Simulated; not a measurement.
A run of the program is set up as follows.

Contents of input.yaml:

```yaml
crystal:
  lattice:
    - [3.6801875022, 0.0, 0.0]
    - [-1.8400937511, 3.1871358676, 0.0]
    - [0.0, 0.0, 6.02366704]
  atoms:
    - { symbol: As, position: [0.3333333333, 0.6666666667, 0.25] }
    - { symbol: As, position: [0.6666666667, 0.3333333333, 0.75] }
    - { symbol: Ti, position: [0.0, 0.0, 0.0] }
    - { symbol: Ti, position: [0.0, 0.0, 0.5] }
hamiltonian:
  xc: pbe
  pseudopotentials: { kind: paw }
kpoints:
  mp_grid: { grid: [8, 8, 5] }
scf:
  occupations: { method: gaussian, width: 0.029 }
output:
  forces: true
  stress: true
  eigenvalues: true
```

Potentials or basis: built-in PAW.

Command:

```bash
$ dft run input.yaml --threads 2 --pin off --max-ram 5632MiB --backend cpu --events-out ev --progress --plain --runs-dir out
```

Problem. Estimate the band gap on the k mesh.

Solution. None (metal or under the smearing width).

Problem. Predict the pressure.

Solution. 1.1 GPa.

Stress tensor (GPa, compression positive):
```
0.51 0.00 0.00
0.00 0.51 0.00
0.00 0.00 2.17
```
